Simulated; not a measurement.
## ScCd under changes of volume

One of the cells (21.924 Å³/atom); the others are scaled copies at fixed shape and fractional positions:

```
CELL_PARAMETERS angstrom
3.52626 0.00000 0.00000
0.00000 3.52626 0.00000
0.00000 0.00000 3.52626
ATOMIC_POSITIONS crystal
Cd 0.00000 0.00000 0.00000
Sc 0.50000 0.50000 0.50000
```

The cell comes from a database or a generator and needn't be the stable form of this composition.

```yaml
Program: an electronic-structure code
Functional: PBE
Potentials_or_basis: built-in PAW
Cutoff: "420 eV (not typed: the program's choice for these potentials)"
k_mesh: 8 × 8 × 8
Occupations: fermi-dirac, width 0.05 eV
Spin: no spin polarisation
```

```tsv
volume (Å³/atom)	energy over the lowest point (meV/atom)	pressure (GPa)
20.608	28.31	6.0
21.047	14.43	4.1
21.485	5.41	2.5
21.924	?	?
22.362	0.00	-0.4
22.801	2.77	-1.6
23.239	8.69	-2.7
```

What does the run at 21.924 Å³/atom give?

Energy over the lowest point 0.74 meV/atom; pressure 1.0 GPa.

Worked out: A Birch-Murnaghan fit of order 3 (a polynomial in V^(-2/3)) to the other rows has its minimum at 22.23 Å³/atom with B0 = V·E''(V) = 67 GPa and B' = 4.4. It gives 0.75 meV/atom at 21.924 Å³/atom, against the run's 0.74, and -dE/dV = 1.0 GPa, against 1.0.

Energies are extrapolated to zero smearing.

Timing: 7 timed runs behind this (PBE single point; inputs of 2 atoms) took 0.67 to 1.1 s of wall time each (median 0.68 s), on 2 threads of Arm Neoverse V2. Launch command: `dft run input.yaml --threads 2 --pin off --max-ram 5120MiB --backend cpu --events-out ev --progress --plain --runs-dir out`. The hosts were shared with other jobs. The program was a development build.
